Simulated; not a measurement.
# As (R-3m): a series of runs, part 2 of 2

The steps go on from the part before.

### 3 Phonons, PBEsol

Contents of input.yaml:

```yaml
crystal:
  lattice:
    - [1.8807968987, 1.0858785957, 3.5140619945]
    - [-1.8807968987, 1.0858785957, 3.5140619945]
    - [0.0, -2.1717571915, 3.5140619945]
  atoms:
    - { symbol: As, position: [0.226, 0.226, 0.226] }
    - { symbol: As, position: [0.774, 0.774, 0.774] }
hamiltonian:
  xc: pbesol
  pseudopotentials: { kind: paw }
kpoints:
  mp_grid: { grid: [8, 8, 8] }
scf:
  occupations: { method: fermi_dirac, width: 0.05 }
phonons:
  method: dfpt
  qmesh: [2, 2, 2]
  temperatures: { t_max: 1000, t_step: 100 }
  qpath:
    path:
      - [[0.0, 0.0, 0.0], [0.5, 0.0, 0.0], [0.5, 0.2303245873, -0.2303245873]]
      - [[0.7696754127, 0.5, 0.2303245873], [0.5, 0.5, 0.5], [0.0, 0.0, 0.0], [0.3651622936, 0.0, -0.3651622936]]
      - [[0.6348377064, 0.3651622936, 0.0], [0.5, 0.5, 0.0], [0.6348377064, 0.6348377064, 0.2303245873], [0.5, 0.5, 0.5]]
      - [[0.5, 0.0, 0.0], [0.7696754127, 0.3651622936, 0.3651622936]]
    npoints: 8
```

Potentials or basis: built-in PAW.

Launch:

```bash
dft run input.yaml --threads 2 --pin off --max-ram 5632MiB --backend cpu --events-out ev --progress --plain --runs-dir out
```

Standard output:

```text
Warning: RAYON_NUM_THREADS=2 ignored (pool sized by the plan → 2); use --threads N
Engine: dft, aarch64-unknown-linux-gnu
Pseudopotentials: kind: paw
Pseudopotential: As, paw, valence charge 15, recommended cutoff 420 eV (normal), As.paw
Functional definition: PBEsol
  exchange = pbesol_x
  correlation = pbesol_c
Crystal: 2 atoms, lattice volume = 43.061 Å³
Basis set: ecut = 420 eV, 845 PW (Γ), exchange–correlation on 60×60×60 points (8 copies of the dense FFT grid, shifted against one another)
Bands: 19, of which v1, the nominal top of the filled ones, is band 15 counted from 1 (14 counted from 0)
Symmetry: 12 space group operations
k-points: 65 of 512
Non-local potential: As, projectors of the file, l = 0: 2, l = 1: 2, l = 2: 3, l = 3: 1
PAW form: soft (Blöchl's): semilocal exchange-correlation on the pseudo side does not see the compensation charge
PAW frozen core: As, regenerated for the run's functional, and the local potential with it (the file was generated under x = pbe(κ = 0.804, μ = 0.2195149727645171), c = pbe(β = 0.06672455060314922))
PAW one-centre angular grid: As, 590 points (default); XC on 64 Gauss nodes
Initial density: superposition of atomic densities (neutral atoms: chi_scale 0, normalization atom), corrected by the library's trained network
Initial wavefunctions: pseudopotential atomic-orbital guess
Functional: x = pbesol(κ = 0.804, μ = 0.12345679012345678), c = pbesol(β = 0.046)
SCF iter   1: F=—  HF=-9626.042492 eV  |F-HF|=—  |Δ(HF+E_count)|=         —  Δρ=1.99e-3  dr2=1.46e-3  ethr=1.77e-3  ⟨swp⟩=5.8  Hψ=5800  notcnv=0
preconditioner: auto → none  [insulator: Δε(μ)=0.140 eV  Ē_g=10.238 eV  σ=0.050 eV  W_gap=0.57  n_scr=14 (ndim 8)  ℏωp=17.9 eV  f_vac=0.007  D(μ)=0.27/eV (n_scr^D=0)  ε∞_Penn≈4.1]
SCF iter   2: F=—  HF=-9626.041823 eV  |F-HF|=—  |Δ(HF+E_count)|=   6.69e-4  Δρ=9.91e-4  dr2=2.33e-4  ethr=4.87e-6  ⟨swp⟩=3.0  Hψ=2746  notcnv=0
SCF iter   3: F=—  HF=-9626.041923 eV  |F-HF|=—  |Δ(HF+E_count)|=   1.00e-4  Δρ=2.62e-4  dr2=1.50e-5  ethr=7.76e-7  ⟨swp⟩=3.0  Hψ=2193  notcnv=0
SCF iter   4: F=—  HF=-9626.041934 eV  |F-HF|=—  |Δ(HF+E_count)|=   1.10e-5  Δρ=5.85e-5  dr2=1.07e-6  ethr=5.02e-8  ⟨swp⟩=2.0  Hψ=2212  notcnv=0
SCF iter   5: F=—  HF=-9626.041935 eV  |F-HF|=—  |Δ(HF+E_count)|=   5.78e-8  Δρ=1.09e-5  dr2=2.86e-8  ethr=3.56e-9  ⟨swp⟩=2.0  Hψ=2212  notcnv=0
[... 22 lines left out ...]
  E_band       = -471.165572
  E_kinetic    = 205.307826
  E_local      = -3350.342168  (includes V_loc(G=0)·N_el)
  E_nonlocal   = -1336.798895
  E_hartree    = 1852.590852
  E_xc         = -157.519039
  E_vxc        = -158.560868  (∫ρ·V_xc dr)
  E_paw        = -3584.803822  (= ΣΔE_a)
  E_vpaw       = 464.046809  (= ΣTr[D̂ρ^β])
  E_aug_tail   = 0.000015  (compensation charges beyond the density's cutoff)
  E_ewald      = -3256.407433
  E_core_change = 1.932857  (= ΣΔE_core)
  E_smearing   = -0.002127  (= −TS)
  E_closure    = 0.000000  (closes the sum)
  Σ components = -9626.041935   (vs F -9626.041935, Δ=0.00e0)
--- Band table (eV; the first three rows and the last of 65) ---
  k-point 0: bands = ["-25.6948", "-25.6948", "-25.6488", "-25.6488", "-25.6152", "-25.5778", "-25.5778", "-25.5660", "-25.5326", "-25.5326", "-4.4597", "4.8052", "8.1319", "8.5920", "8.5920", "12.1997", "13.5116", "13.5116", "17.4853"]
  k-point 1: bands = ["-25.6932", "-25.6902", "-25.6471", "-25.6453", "-25.6141", "-25.5801", "-25.5782", "-25.5691", "-25.5363", "-25.5347", "-4.2499", "4.0997", "8.1056", "8.4345", "8.5985", "12.4861", "13.1669", "13.3596", "16.4048"]
  k-point 2: bands = ["-25.6892", "-25.6777", "-25.6428", "-25.6359", "-25.6108", "-25.5865", "-25.5818", "-25.5760", "-25.5456", "-25.5401", "-3.6294", "2.4987", "7.8224", "8.1123", "9.1102", "11.7786", "12.5576", "12.8052", "16.6592"]
  k-point 64: bands = ["-25.6832", "-25.6832", "-25.6443", "-25.6443", "-25.6108", "-25.5799", "-25.5799", "-25.5694", "-25.5461", "-25.5461", "-3.1855", "0.6367", "8.8393", "8.8393", "9.9421", "11.3895", "11.3895", "12.4677", "18.5350"]
--- Phonons (Γ-DFPT): 2 representative perturbations + reference (Σ response iterations 6) ---
  ASR residual: 1.688e-5 → 0.000e0 eV/Å²; symmetrization residual: 1.527e-9 eV/Å²
  ASR residual per site (eV/Å²): 1.69e-5 1.69e-5
  Γ frequencies (cm⁻¹): 0.00 0.00 0.00 195.23 195.23 254.07
--- Phonons (arbitrary-q DFPT): 4 irreducible q on the 2×2×2 mesh ---
  q = [0.0000, 0.0000, 0.0000] (star 1, of the zone-centre solve; hermiticity 1.72e-10, symmetrization 8.60e-11): 0.00 0.00 0.00 195.23 195.23 254.07
  q = [0.0000, 0.0000, -0.5000] (star 3, 3 solved perturbations on 150 of 512 k-point pairs; hermiticity 1.09e-7, symmetrization 3.31e-13): 95.65 103.30 119.08 210.75 213.85 240.79
  q = [0.0000, -0.5000, -0.5000] (star 3, 2 solved perturbations in 410 linear systems a pass and spin channel, the states on 260 of 512 k-point pairs; hermiticity 1.21e-7, symmetrization 7.26e-11): 73.86 79.26 110.65 182.07 191.29 224.34
  q = [-0.5000, -0.5000, -0.5000] (star 1, 2 solved perturbations in 215 linear systems a pass and spin channel, the states on 150 of 512 k-point pairs; hermiticity 1.20e-10, symmetrization 5.99e-11): 65.50 65.50 72.76 228.67 228.67 256.75
  sum rule: each row above includes the acoustic sum rule's correction from the zone centre's row sums; it moved no ω² by more than (0.25 cm⁻¹)²
  mesh force constants: q→R imaginary residual 0.00e0; ASR residual 1.688e-5 → 0.000e0 eV/Å²; symmetrization residual 9.770e-15 eV/Å²
  interpolated dispersion: 76 rows × 6 modes
  density of states and harmonic sums: on the 20×20×20 q-mesh, interpolated from the force constants of a 2×2×2 supercell (no non-analytic term)
  largest difference from the sums on the solved wave vectors: F 9.45e-2 eV, S 1.27e-4 and C_V 3.22e-5 eV/K
  zero-point energy: 0.055842 eV/cell   skipped modes (ω ≤ 0): 5, of them read as no rigid motion or as one in doubt: 2 (1.500e-3 modes/cell left out, lowest -7.28 cm⁻¹)   left out of the sums: 3.13e-4 of the cell's modes: C_V's classical limit lies that fraction below 3 k_B per atom; for a crystal, a wire or a layer, F and S can be off by more, and a phonons.interpolated_qmesh denser along its periods is the remedy for the sampling
```

phdos.tsv:

```text
# omega_inv_cm	omega_thz	g_bin_mean(omega)[modes/inv_cm]
# format = dft-phdos/2
# interpolated_qmesh = 20 20 20
# force_constants_supercell = 2 2 2
# lo_to_splitting: not included (the non-analytic LO-TO correction is not applied to the interpolated dynamical matrix; polar crystals: no LO-TO splitting at GAMMA, and LO and other optical branches, acoustic branches and sound speeds, and with them the density of states and the thermodynamics, can be off between the wave vectors that the force constants were sampled on, most near GAMMA; a larger extent of the force constants narrows that region and is not shown to mend the acoustic slopes)
# g_bin_mean(omega): the modes in a bin one row spacing wide, centred on omega, divided by that spacing. A flat band (one whose frequency is the same at every q-point) is counted whole in the row whose bin holds it (on the edge of two bins, in the lower row). The modes of the run's own cell are the sum of g_bin_mean times the row spacing in inv_cm (a plain sum, not the trapezoid rule); for a one-atom cell on a GAMMA-only q-mesh every row is zero, so that sum is 0, not 3
-7.281199	-0.218285	1.540043e-7
-6.753138	-0.202454	4.004112e-6
-6.225076	-0.186623	1.509242e-5
-5.697014	-0.170792	3.357294e-5
-5.168953	-0.154961	5.944567e-5
-4.640891	-0.139130	9.271060e-5
[... 493 lines left out ...]
256.221574	7.681330	1.736132e-3
256.749635	7.697160	1.112475e-4
```

It took 71 s on 2 threads of Arm Neoverse V1, shared host; peak memory 0.81 GiB.

What came out:

| Item | Value |
| --- | --- |
| Free energy | -9626.0419 eV |
| Band gap on the k mesh | none (metal or under the smearing width) |
| Highest phonon frequency | 257 cm⁻¹ |

Phonon frequencies in cm⁻¹ (negative: imaginary):
```
                 q point             frequencies
   (0.000, 0.000, 0.000)       0 0 0 195 195 254
  (0.000, 0.000, -0.500)  96 103 119 211 214 241
 (0.000, -0.500, -0.500)   74 79 111 182 191 224
(-0.500, -0.500, -0.500)    66 66 73 229 229 257
```

Caveat: the q mesh is small, so phonon branches between its points and thermal values are rough; the PAW data sets come from PBE, with cores solved anew for the run's functional, which leaves a small shift of forces and pressure.

### 4 Elastic constants, PBEsol

Contents of input.yaml:

```yaml
crystal:
  lattice:
    - [1.8807968987, 1.0858785957, 3.5140619945]
    - [-1.8807968987, 1.0858785957, 3.5140619945]
    - [0.0, -2.1717571915, 3.5140619945]
  atoms:
    - { symbol: As, position: [0.226, 0.226, 0.226] }
    - { symbol: As, position: [0.774, 0.774, 0.774] }
hamiltonian:
  xc: pbesol
  pseudopotentials: { kind: paw }
kpoints:
  mp_grid: { grid: [8, 8, 8] }
scf:
  occupations: { method: fermi_dirac, width: 0.05 }
output:
  forces: true
  stress: true
elastic:
  mode: relaxed_ion
  stencil: two_point
```

Launch:

```bash
dft run input.yaml --threads 2 --pin off --max-ram 5632MiB --backend cpu --events-out ev --progress --plain --runs-dir out
```

It took 67 s on 2 threads of Arm Neoverse V1, shared host; peak memory 0.42 GiB.

Results (log left out):

* Free energy: -9626.0495 eV
* Pressure: -0.8 GPa
* Band gap on the k mesh: none (metal or under the smearing width)
* Voigt bulk modulus: 50 GPa

Stress tensor (GPa, compression positive):
```
-0.45  0.00  0.00
 0.00 -0.45  0.00
 0.00  0.00 -1.65
```

Levels at points of the mesh, in eV from the Fermi level:
```
              k point  band 13  band 14  band 15  band 16  band 17  band 18
   (0.00, 0.00, 0.00)    -2.74    -2.06    -2.06     1.68     2.82     2.82
  (0.00, 0.00, -0.50)    -2.89    -2.82    -0.52    -0.47     0.02     1.07
 (0.00, -0.50, -0.50)    -6.22    -4.43    -4.19     1.38     5.26     6.56
(-0.50, -0.50, -0.50)    -1.76    -1.76    -0.67     0.58     0.58     1.61
```

Elastic tensor in Voigt notation (GPa, in the Cartesian axes of the cell as first typed):
```
123  26  29 -22   0   0
 26 123  29  22   0   0
 28  28  40   0   0   0
-22  22   0  40   0   0
  0   0   0   0  40 -22
  0   0   0   0 -22  48
```

Caveat: elastic constants of metals need much finer meshes, so these are rough; the PAW data sets come from PBE, with cores solved anew for the run's functional, which leaves a small shift of forces and pressure.

### 5 Density of states, PBEsol

input.yaml, as its differences from that of step 4:

```diff
@@ -15,2 +15,3 @@
   occupations: { method: fermi_dirac, width: 0.05 }
+  n_extra_bands: 6
 output:
@@ -18,4 +19,3 @@
   stress: true
-elastic:
-  mode: relaxed_ion
-  stencil: two_point
+  eigenvalues: true
+  dos: { projected: false, de: 0.05, nscf_kmesh: { grid: [12, 12, 12] } }
```

Launch:

```bash
dft run input.yaml --threads 2 --pin off --max-ram 5632MiB --backend cpu --events-out ev --progress --plain --runs-dir out
```

Run time: 3.4 s. Hardware: 2 threads of Arm Neoverse V1, shared host; peak memory 0.34 GiB.

Results (log left out):

```yaml
Free_energy: -9626.0419 eV
Pressure: 0.3 GPa
Largest_force: 0.359 eV/Å
Band_gap_on_the_k_mesh: none (metal or under the smearing width)
Density_of_states_at_the_Fermi_level: 0.04 states/eV per cell
```

Forces in eV/Å, atoms in the order of the input:
```
As   0.000  0.000  0.359
As   0.000  0.000 -0.359
```

Stress tensor (GPa, compression positive):
```
 0.51  0.00  0.00
 0.00  0.51  0.00
 0.00  0.00 -0.24
```

Levels at points of the mesh, in eV from the Fermi level:
```tsv
k point	band 12	band 13	band 14	band 15	band 16	band 17	band 18	band 19
(0.00, 0.00, 0.00)	-5.95	-2.62	-2.16	-2.16	1.45	2.76	2.76	6.73
(0.00, 0.00, -0.50)	-11.25	-3.00	-2.94	-0.52	-0.50	0.21	1.27	8.74
(0.00, -0.50, -0.50)	-9.88	-6.12	-4.34	-4.28	1.23	5.34	6.75	7.15
(-0.50, -0.50, -0.50)	-10.11	-1.91	-1.91	-0.81	0.64	0.64	1.72	7.78
```

States per cell in windows of 1 eV (zero at the Fermi level; states under -8 eV left out):
| from (eV) | total |
| --- | --- |
| -8.0 | 0.13 |
| -7.0 | 0.25 |
| -6.0 | 0.82 |
| -5.0 | 1.11 |
| -4.0 | 1.39 |
| -3.0 | 1.29 |
| -2.0 | 0.81 |
| -1.0 | 0.37 |
| 0.0 | 0.59 |
| 1.0 | 1.60 |
| 2.0 | 1.30 |
| 3.0 | 1.22 |
| 4.0 | 0.76 |
| 5.0 | 1.06 |
| 6.0 | 1.33 |
| 7.0 | 0.70 |

Caveat: the PAW data sets come from PBE, with cores solved anew for the run's functional, which leaves a small shift of forces and pressure.

### 6 Overview

| task | spin | k mesh | points for each segment of the path | q mesh | atoms under strain | gap on the mesh (eV) | pressure (GPa) | largest force (eV/Å) |
| --- | --- | --- | --- | --- | --- | --- | --- | --- |
| band structure | SOC, no magnetisation | 9 × 9 × 9 | 14 | - | - | none | 0.3 | 0.37 |
| phonons | off | 8 × 8 × 8 | 8 | 2 × 2 × 2 | - | none | - | - |
| elastic constants | off | 8 × 8 × 8 | - | - | relaxed | none | -0.8 | - |
| density of states | off | 8 × 8 × 8 | - | - | - | none | 0.3 | 0.36 |

Alike in all rows: level PBEsol; potentials or basis built-in PAW; cell as given; cutoff (eV) 420; smearing fermi-dirac 0.05 eV.

Every run on the cell as given and a fine mesh finds a metal.

Caveats: the PAW data sets come from PBE, with cores solved anew for the run's functional, which leaves a small shift of forces and pressure; elastic constants of metals need much finer meshes, so these are rough (some runs).

Total energies depend on the potentials used, so only differences within one code and one set of settings carry meaning.
